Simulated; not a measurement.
**AlAgS$_{2}$**

```xyz
4
Lattice="3.5000 0.0000 0.0000 -1.7500 3.0311 0.0000 0.0000 0.0000 6.8400" Properties=species:S:1:pos:R:3 pbc="T T T"
Al    0.0000    0.0000    0.0000
Ag    0.0000    2.0207    3.7278
S     0.0000    2.0207    1.2722
S     1.7500    1.0104    5.5678
```

Atoms are numbered in the order listed.

The cell comes from COD entry 7209296, which wasn't checked; take it as a given geometry.

Methods: DFT, PBE, all-electron LAPW, scalar-relativistic; DFT, PBE, PAW with the program's default frozen-core files, scalar-relativistic.

For LAPW: a Γ-centred 8×8×4 k mesh, Fermi–Dirac smearing of 0.03 eV, basis error target 1 meV/atom, no spin polarisation. PAW takes a cutoff of 420 eV at this cell. The runs share mesh, smearing and spin set-up. Values come from LAPW unless marked.

```json
{
 "Largest force": "1.052 eV/Å on S4",
 "Löwdin charges (with 0.21 e of the cell spilling out of the atomic basis, so their sizes and signs hang on that basis)": "Al1 0.46, Ag2 0.53, S3 -0.34, S4 -0.43 e",
 "Smallest direct gap on the path": "1.89 eV",
 "Stress xx, yy, zz (compression positive)": "3.32, 3.32, 3.51 GPa",
 "Pressure at this cell": "33.8 kbar",
 "Volume per atom": "122.4 bohr³"
}
```

Q: Give the computed value. Bader charges (from the PAW run).

A: Al1 +2.30, Ag2 +0.39, S3 -1.33, S4 -1.36 e.

Q: Predict this quantity. Band gap.

A: 1.80 eV, indirect from the line Γ–M (0.5, 0, 0) to Γ.

Of two timed runs behind this (inputs of 4 atoms), the shorter needed 69 s of wall time and the longer 75 s, on one thread (processor not recorded). The program was a development build.
